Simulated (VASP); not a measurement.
Write the native input for VASP 6.6.1 that does the following.

| Property | Result |
| --- | --- |
| Task | single point |
| Functional | PBEsol |
| Potentials or basis | VASP PAW PBE potentials, release 64 (W_sv, Se) |
| Cutoff | 350 eV |
| k mesh | 3 × 3 × 1 |
| Occupations | gaussian, width 0.03 eV |
| Spin | collinear spin, ferromagnetic start |
| Starting moments | [0.0, 0.0, 0.0, 0.0, 0.13, 0.13, 0.13, 0.0, 0.0, 0.0, 0.0, 0.0, 0.0, 0.0, 0.0, 0.0, 0.0, 0.0, 0.0, 0.0, 0.0, 0.0, 0.0] μB |
| Dq | 0 |
| Further INCAR settings | LREAL = Auto; ALGO = Normal; EDIFF = 1e-05 |

The structure of W8Se15 (a cell with a defect) lies in POSCAR:

```
W8Se15
1.0
    6.5799969009      0.0000000000      0.0000000000
   -3.2899984505      5.6984444730      0.0000000000
    0.0000000000      0.0000000000     12.9700000000
W Se
8 15
Direct
    0.1666666667      0.3333333333      0.2500000000
    0.1666666667      0.8333333333      0.2500000000
    0.6666666667      0.3333333333      0.2500000000
    0.6666666667      0.8333333333      0.2500000000
    0.3333333333      0.1666666667      0.7500000000
    0.3333333333      0.6666666667      0.7500000000
    0.8333333333      0.1666666667      0.7500000000
    0.8333333333      0.6666666667      0.7500000000
    0.1666666667      0.8333333333      0.6210000000
    0.6666666667      0.3333333333      0.6210000000
    0.6666666667      0.8333333333      0.6210000000
    0.3333333333      0.1666666667      0.1210000000
    0.3333333333      0.6666666667      0.1210000000
    0.8333333333      0.1666666667      0.1210000000
    0.8333333333      0.6666666667      0.1210000000
    0.1666666667      0.3333333333      0.8790000000
    0.1666666667      0.8333333333      0.8790000000
    0.6666666667      0.3333333333      0.8790000000
    0.6666666667      0.8333333333      0.8790000000
    0.3333333333      0.1666666667      0.3790000000
    0.3333333333      0.6666666667      0.3790000000
    0.8333333333      0.1666666667      0.3790000000
    0.8333333333      0.6666666667      0.3790000000
```

One way to write it, as run:

INCAR

```
SYSTEM = W8Se15
  PREC = Accurate
  ENCUT = 350
  EDIFF = 1E-5
  ISMEAR = 0
  SIGMA = 0.03
  LREAL = Auto
  LASPH = .TRUE.
  NELM = 120
  ALGO = Normal
  ISIF = 2
  LWAVE = .FALSE.
  LCHARG = .FALSE.
  ISPIN = 2
  MAGMOM = 0 0 0 0 0.13 0.13 0.13 0 0 0 0 0 0 0 0 0 0 0 0 0 0 0 0
  LORBIT = 11
  LMAXMIX = 4
  GGA = PS
  KPAR = 2
```

KPOINTS

```
regular mesh
0
G
  3 3 1
  0 0 0
```

Potentials or basis: VASP PAW PBE potentials, release 64 (W_sv, Se).

Command:

```sh
$ cat potpaw_PBE.64/W_sv/POTCAR potpaw_PBE.64/Se/POTCAR > POTCAR
$ mpirun -np 4 vasp_std > vasp.out
```

Results of the run:

- Pressure: -2.6 GPa
- Largest force: 0.941 eV/Å
- Band gap on the k mesh: 0.41 eV, indirect (least direct gap 0.62 eV)
- Net moment: 0.00 μB per cell
- Valence electrons inside the program's atomic spheres: W 11.98, 11.99, 11.89; Se 3.88, 3.89

Caveat: the PAW data sets were made with another functional, which shifts forces and pressure a little; spin-orbit coupling is left out, which moves the levels of the heavy elements.

Run time: 77 s on 4 MPI ranks on Intel(R) Xeon(R) 6975P-C (Granite Rapids), on a shared host, peak memory 0.33 GiB a rank.
